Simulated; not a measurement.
# LiHfSe2: what symmetry allows forces and stress to be

```
CELL_PARAMETERS angstrom
3.99816 0.00000 0.00000
-1.99908 3.46251 0.00000
0.00000 0.00000 6.52591
ATOMIC_POSITIONS crystal
Li 0.00000 0.00000 0.50000
Hf 0.00000 0.00000 0.00000
Se 0.33333 0.66667 0.30188
Se 0.66667 0.33333 0.69812
```

Method: DFT PBE, scalar-relativistic, plane waves, PAW.

Plane waves to 420 eV, a k mesh through Γ of 15×15×6 on the computed 4-atom cell and Gaussian smearing (0.10 eV); no spin polarisation.

This distorted cell has space group P-3m1, with 12 operations.

**Question.** Without a calculation: in which directions can each atom feel a force?

**Answer.** A force must be left unchanged by every operation that keeps its atom in place, so it lies in the space that those operations leave fixed. Atoms that the group maps onto each other feel forces of one size.
```json
{"atom": "Li1", "site symmetry": "-3m.", "operations at the site": "12", "equivalent to atom": "1", "allowed force (Cartesian)": "none"}
{"atom": "Hf2", "site symmetry": "-3m.", "operations at the site": "12", "equivalent to atom": "2", "allowed force (Cartesian)": "none"}
{"atom": "Se3", "site symmetry": "3m.", "operations at the site": "6", "equivalent to atom": "3", "allowed force (Cartesian)": "along (0.00, 0.00, 1.00)"}
{"atom": "Se4", "site symmetry": "3m.", "operations at the site": "6", "equivalent to atom": "3", "allowed force (Cartesian)": "along (0.00, 0.00, 1.00)"}
```

That leaves 1 independent force component of 12. A relaxation in this cell that keeps the symmetry moves the atoms in these directions alone.

**Question.** And the stress tensor?

**Answer.** It must be invariant under the point group, which leaves 2 independent components: yz, xz, xy vanish; xx = yy.

**Question.** Do the computed values obey this?

**Answer.** Yes. Forces (eV/Å):
```
Li1  0.000  0.000  0.000
Hf2  0.000  0.000  0.000
Se3  0.000  0.000 -2.751
Se4  0.000  0.000  2.751
```

Stress (GPa, compression positive, xx yy zz yz xz xy): -10.97 -10.97 -12.32 0.00 0.00 0.00. The program imposes the same operations on density, forces and stress, so this confirms the analysis and is no independent test of the calculation.

Spin–orbit coupling is left out, which can shift energies with elements as heavy as these. Spin polarisation was left out, and a magnetic state may lie lower.

The PBE single point behind this (4 atoms in its input) took 16 s on one thread (processor not recorded). The program was a development build.
